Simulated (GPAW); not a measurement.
Crystal: SnSb (Stistaite).

```xyz
2
Lattice="2.1534 1.2433 3.5737 -2.1534 1.2433 3.5737 0.0000 -2.4865 3.5737" Properties=species:S:1:pos:R:3 pbc="T T T"
Sb    0.0000    0.0000    5.3606
Sn    0.0000    0.0000    0.0000
```

Base run:

* Program: GPAW 26.7.0
* Functional: BLYP
* Potentials or basis: PAW data sets generated in the run's folder for this functional
* Cutoff: 600 eV
* Basis: pw
* k mesh: 8 × 8 × 8
* Occupations: fermi-dirac, width 0.05 eV
* Spin: no spin polarisation

Its results: pressure 5.7 GPa.

Q: The run is repeated on the same cell with these changes: functional from BLYP to RPBE; potentials or basis from PAW data sets generated in the run's folder for this functional to the program's PAW data sets (release 1.2.1) made for this functional. What comes out?

A: Pressure 2.9 GPa.

Wall time of the runs with 2 atoms in the input: RPBE band structure, 79 s; BLYP band structure, 80 s. They ran on one thread of Arm Neoverse V2. The times give a sense of scale, and aren't a controlled comparison. The hosts were shared with other jobs.
